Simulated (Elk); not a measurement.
Files that Elk wrote for TiRu, in atomic units. All numbers below come from DFT, PBE, all-electron APW+lo, Dirac cores, scalar-relativistic bands (Elk 11.2.3 with local patches).

```
CELL_PARAMETERS angstrom
3.06957 0.00000 0.00000
0.00000 3.06957 0.00000
0.00000 0.00000 3.06957
ATOMIC_POSITIONS crystal
Ti 0.00000 0.00000 0.00000
Ru 0.50000 0.50000 0.50000
```

Structure from Materials Project entry mp-592 (possibly hypothetical), not relaxed further.

Sampling and basis: a Γ-centred 9×9×9 k mesh, Fermi–Dirac smearing of 0.0816 eV, R·Kmax = 8 on the mean sphere radius, lmax = 10, no spin polarisation; no run of a second program bears this one out, and levels, gaps and moments can depend on Elk's basis and start.

LINENGY.OUT

```
Species : 1 (Ti), atom : 1
 APW functions :
  l = 0, energy derivative = 0 :   0.1500000000    
  l = 1, energy derivative = 0 :   0.1500000000    
  l = 2, energy derivative = 0 :   0.1500000000    
  l = 3, energy derivative = 0 :   0.1500000000    
  l = 4, energy derivative = 0 :   0.1500000000    
  l = 5, energy derivative = 0 :   0.1500000000    
  l = 6, energy derivative = 0 :   0.1500000000    
  l = 7, energy derivative = 0 :   0.1500000000    
  l = 8, energy derivative = 0 :   0.1500000000    
  l = 9, energy derivative = 0 :   0.1500000000    
  l = 10, energy derivative = 0 :   0.1500000000    
 local-orbital functions :
  l.o. = 1, l = 0, energy derivative = 0 :   0.1500000000    
  l.o. = 1, l = 0, energy derivative = 1 :   0.1500000000    
  l.o. = 2, l = 1, energy derivative = 0 :   0.1500000000    
  l.o. = 2, l = 1, energy derivative = 1 :   0.1500000000    
  l.o. = 3, l = 2, energy derivative = 0 :   0.1500000000    
  l.o. = 3, l = 2, energy derivative = 1 :   0.1500000000    
  l.o. = 4, l = 0, energy derivative = 0 :   0.1500000000    
  l.o. = 4, l = 0, energy derivative = 0 :   -1.667376523    
  l.o. = 5, l = 1, energy derivative = 0 :   0.1500000000    
  l.o. = 5, l = 1, energy derivative = 0 :  -0.7874710414    
  l.o. = 6, l = 2, energy derivative = 0 :   0.1500000000    
  l.o. = 6, l = 2, energy derivative = 1 :   0.1500000000    
  l.o. = 6, l = 2, energy derivative = 2 :   0.1500000000    
Species : 2 (Ru), atom : 1
 APW functions :
  l = 0, energy derivative = 0 :   0.1500000000    
  l = 1, energy derivative = 0 :   0.1500000000    
  l = 2, energy derivative = 0 :   0.1500000000    
  l = 3, energy derivative = 0 :   0.1500000000    
  l = 4, energy derivative = 0 :   0.1500000000    
  l = 5, energy derivative = 0 :   0.1500000000    
  l = 6, energy derivative = 0 :   0.1500000000    
  l = 7, energy derivative = 0 :   0.1500000000    
  l = 8, energy derivative = 0 :   0.1500000000    
  l = 9, energy derivative = 0 :   0.1500000000    
  l = 10, energy derivative = 0 :   0.1500000000    
 local-orbital functions :
  l.o. = 1, l = 0, energy derivative = 0 :   0.1500000000    
  l.o. = 1, l = 0, energy derivative = 1 :   0.1500000000    
  l.o. = 2, l = 1, energy derivative = 0 :   0.1500000000    
  l.o. = 2, l = 1, energy derivative = 1 :   0.1500000000    
  l.o. = 3, l = 2, energy derivative = 0 :   0.1500000000    
  l.o. = 3, l = 2, energy derivative = 1 :   0.1500000000    
  l.o. = 4, l = 0, energy derivative = 0 :   0.1500000000    
  l.o. = 4, l = 0, energy derivative = 0 :   -2.239668818    
  l.o. = 5, l = 1, energy derivative = 0 :   0.1500000000    
  l.o. = 5, l = 1, energy derivative = 0 :   -1.135204740    
  l.o. = 6, l = 2, energy derivative = 0 :   0.1500000000    
  l.o. = 6, l = 2, energy derivative = 0 :   0.4570103719
```

EVALCORE.OUT

```
Species :    1 (Ti), atom :    1
 n =  1, l =  0, k =  1 :   -178.2625024    
 n =  2, l =  0, k =  1 :   -19.10304484    
 n =  2, l =  1, k =  1 :   -15.83766987    
 n =  2, l =  1, k =  2 :   -15.62560178    
Species :    2 (Ru), atom :    1
 n =  1, l =  0, k =  1 :   -805.2236260    
 n =  2, l =  0, k =  1 :   -115.2784674    
 n =  2, l =  1, k =  1 :   -106.4743021    
 n =  2, l =  1, k =  2 :   -101.6628286    
 n =  3, l =  0, k =  1 :   -19.84251859    
 n =  3, l =  1, k =  1 :   -16.42757809    
 n =  3, l =  1, k =  2 :   -15.61106167    
 n =  3, l =  2, k =  2 :   -9.569089911    
 n =  3, l =  2, k =  3 :   -9.409981137
```

The reference level, the Fermi level, lies at 0.42925 Ha. How far below it, in eV, is the 2p3/2 level of the first atom?

436.87 eV.

Timing: the Elk run behind this (2 atoms in its input) took 58 s of wall time on one thread (processor not recorded). Launch command: `OMP_NUM_THREADS=1 elk`.
